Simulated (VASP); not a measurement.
TlBi2, 3 atoms in the cell. Symmetry: P6/mmm, No. 191, hexagonal system. The conventional cell has a = 5.709 Å, b = 5.709 Å, c = 3.394 Å, α = 90.00°, β = 90.00°, γ = 120.00°. Around Bi (site symmetry -6m2) lie 5 Bi at 3.30 to 3.39 Å and 6 Tl at 3.71 Å. Around Tl (site symmetry 6/mmm) lie 2 Tl at 3.39 Å and 12 Bi at 3.71 Å. The cell is a database's computed one.

- Program: VASP 6.6.1
- Task: relaxation of cell and atoms
- Functional: revPBE
- Dispersion: D4
- Potentials or basis: VASP PAW PBE potentials, release 64 (Bi_d, Tl_d)
- Cutoff: 600 eV
- k mesh: 6 × 6 × 8
- Occupations: fermi-dirac, width 0.05 eV
- Spin: no spin polarisation
- Further INCAR settings: ALGO = Fast; EDIFF = 1e-06; IBRION = 2; EDIFFG = -0.02; NSW = 60; ISIF = 3

Potentials or basis: VASP PAW PBE potentials, release 64 (Bi_d, Tl_d).

Launch:

```sh
$ cat potpaw_PBE.64/Bi_d/POTCAR potpaw_PBE.64/Tl_d/POTCAR > POTCAR
$ mpirun -np 1 vasp_std > vasp.out
```

Hardware: 1 thread of Intel(R) Xeon(R) 6975P-C (Granite Rapids), with other jobs on the host.

How long does it take, and how much memory?

Wall time 3.2 min on 1 thread of Intel(R) Xeon(R) 6975P-C (Granite Rapids), on a shared host, peak memory 0.31 GiB. Counts: scf iterations 32, k points 35, ion steps 3.
